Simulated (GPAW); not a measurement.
Crystal: Te.

```
Te
1.0
     4.45400    0.00000    0.00000
    -2.22700    3.85728    0.00000
     0.00000    0.00000    5.92400
Te
3
Direct
  0.73100 0.73100 0.00000
  0.00000 0.26900 0.66667
  0.26900 0.00000 0.33333
```

```yaml
Program: GPAW 26.7.0
Task: relaxation of cell and atoms
Functional: BLYP
Dispersion: D4
Potentials_or_basis: PAW data sets generated in the run's folder for this functional
Cutoff: 600 eV
Basis: pw
k_mesh: 7 × 7 × 5
Occupations: fermi-dirac, width 0.05 eV
Spin: no spin polarisation
```

At the start: pressure 0.3 GPa; volume 33.93 Å³/atom.

How do energy, volume and symmetry change on relaxing?

Over 7 steps the energy falls by 4.2 meV/atom and the volume is 33.36 Å³/atom (-1.7 %); space group P3_121 (No. 152, to 0.05 Å).

Step by step:
| step | energy change (eV) | largest force (eV/Å) | pressure (GPa) | volume (Å³) |
| --- | --- | --- | --- | --- |
| 1 | 0.0000 | 0.1948 | 0.26 | 101.78 |
| 2 | -0.0017 | 0.1727 | 0.15 | 101.86 |
| 3 | -0.0078 | 0.0413 | -0.48 | 102.23 |
| 4 | -0.0085 | 0.0216 | -0.53 | 102.14 |
| 5 | -0.0106 | 0.0218 | -0.53 | 101.49 |
| 6 | -0.0120 | 0.0359 | -0.34 | 100.67 |
| 7 | -0.0126 | 0.0249 | -0.10 | 100.09 |

Final structure:
```cif
data_structure
_symmetry_space_group_name_H-M 'P 1'
_symmetry_Int_Tables_number 1
_cell_length_a 4.4142
_cell_length_b 4.4142
_cell_length_c 5.9314
_cell_angle_alpha 90.000
_cell_angle_beta 90.000
_cell_angle_gamma 120.000
_cell_volume 100.09
loop_
_atom_site_label
_atom_site_type_symbol
_atom_site_fract_x
_atom_site_fract_y
_atom_site_fract_z
_atom_site_occupancy
Te1 Te 0.71939 0.71939 0.00000 1
Te2 Te 0.00000 0.28061 0.66667 1
Te3 Te 0.28061 0.00000 0.33333 1
```

Caveat: the real-space grid changes only in steps as the cell moves.

Run time: the BLYP+D4 cell relaxation behind this (3 atoms in its input) took 8 min (wall time) on one thread of Arm Neoverse V1. The host was shared with other jobs, which can slow a run.
